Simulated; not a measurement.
Input deck for the program, then the block of the output on the nuclei.

The cell is a Materials Project structure (computed, not necessarily an observed phase).

```yaml
crystal:
  lattice:
    - [2.780206, -4.621327, 0.0]
    - [2.780206, 4.621327, 0.0]
    - [0.0, 0.0, 12.42122]
  atoms:
    - { symbol: Na, position: [0.34991, 0.34991, 0.5] }
    - { symbol: Na, position: [0.65009, 0.65009, 0.0] }
    - { symbol: Na, position: [0.047361, 0.702364, 0.618787] }
    - { symbol: Na, position: [0.702364, 0.047361, 0.381213] }
    - { symbol: Na, position: [0.952639, 0.297636, 0.118787] }
    - { symbol: Na, position: [0.297636, 0.952639, 0.881213] }
    - { symbol: Li, position: [0.53732, 0.46268, 0.75] }
    - { symbol: Li, position: [0.46268, 0.53732, 0.25] }
    - { symbol: P, position: [0.690365, 0.028372, 0.648518] }
    - { symbol: P, position: [0.028372, 0.690365, 0.351482] }
    - { symbol: P, position: [0.309635, 0.971628, 0.148518] }
    - { symbol: P, position: [0.971628, 0.309635, 0.851482] }
    - { symbol: O, position: [0.585255, 0.713569, 0.628286] }
    - { symbol: O, position: [0.713569, 0.585255, 0.371714] }
    - { symbol: O, position: [0.414745, 0.286431, 0.128286] }
    - { symbol: O, position: [0.286431, 0.414745, 0.871714] }
    - { symbol: O, position: [0.869015, 0.218028, 0.556943] }
    - { symbol: O, position: [0.218028, 0.869015, 0.443057] }
    - { symbol: O, position: [0.130985, 0.781972, 0.056943] }
    - { symbol: O, position: [0.781972, 0.130985, 0.943057] }
    - { symbol: O, position: [0.455916, 0.094171, 0.68602] }
    - { symbol: O, position: [0.094171, 0.455916, 0.31398] }
    - { symbol: O, position: [0.544084, 0.905829, 0.18602] }
    - { symbol: O, position: [0.905829, 0.544084, 0.81398] }
    - { symbol: O, position: [0.906962, 0.093038, 0.75] }
    - { symbol: O, position: [0.093038, 0.906962, 0.25] }
kpoints:
  mp_grid: { grid: [5, 5, 2] }
scf:
  occupations: { method: fermi_dirac, width: 0.02 }
hamiltonian:
  xc: pbe
  pseudopotentials: { kind: paw }
output:
  forces: true
  stress: true
  populations: true
  efg:
    quadrupole_moments_barn: { Na: 0.104, Li: -0.0401, O: -0.02558 }
    contact_densities: true
```

```sh
dft run input.yaml --threads 1 --pin off --max-ram 2560MiB --backend cpu --events-out ev --progress --plain --runs-dir out
```

Of the output, the block on the nuclei alone is shown; the set-up, the SCF iterations, energies, forces and stress are cut. One atom of each set with nearly equal values is shown.

```
--- PAW observables at the nuclei: V_zz in 10²¹ V/m², potentials from the cell's mean, atoms counted from 1 ---
  atom   1  Na V_zz =    +1.156068   η = 0.3911   by run symmetry: allowed   C_q = +2.9072 MHz
            electrostatic potential = -977.137404 V   contact ρ = 5903.988119 e/Å³
  atom   3  Na V_zz =    +0.917708   η = 0.2214   by run symmetry: allowed   C_q = +2.3078 MHz
            electrostatic potential = -977.240411 V   contact ρ = 5904.215837 e/Å³
  atom   7  Li V_zz =    +0.074991   η = 0.1420   by run symmetry: allowed   C_q = -0.0727 MHz
            electrostatic potential = -167.871619 V   contact ρ = 94.557764 e/Å³
  atom   9  P  V_zz =    +6.044962   η = 0.1087   by run symmetry: allowed
            electrostatic potential = -1487.721520 V   contact ρ = 16008.367001 e/Å³
  atom  13  O  V_zz =    +8.544526   η = 0.1513   by run symmetry: allowed   C_q = -5.2850 MHz
            electrostatic potential = -619.402112 V   contact ρ = 2156.235228 e/Å³
  atom  17  O  V_zz =    +8.342484   η = 0.0901   by run symmetry: allowed   C_q = -5.1600 MHz
            electrostatic potential = -619.575813 V   contact ρ = 2156.696432 e/Å³
  atom  21  O  V_zz =    +8.265162   η = 0.1440   by run symmetry: allowed   C_q = -5.1122 MHz
            electrostatic potential = -619.463254 V   contact ρ = 2156.525110 e/Å³
  atom  25  O  V_zz =   +12.640675   η = 0.5109   by run symmetry: allowed   C_q = -7.8185 MHz
            electrostatic potential = -618.193820 V   contact ρ = 2155.640732 e/Å³
```

Hardware: 1 thread of Arm Neoverse V1 (aarch64; 8 cores open to the job, memory cap 2.5 GiB, no GPU), a shared host with a load of 0.4 a core. Wall time 1.8 min, CPU time 1.8 min, peak memory 0.79 GiB.

With these PAW files V_zz is typically within 2 to 3 % of all-electron values, but misses above 10 % occur on Li.
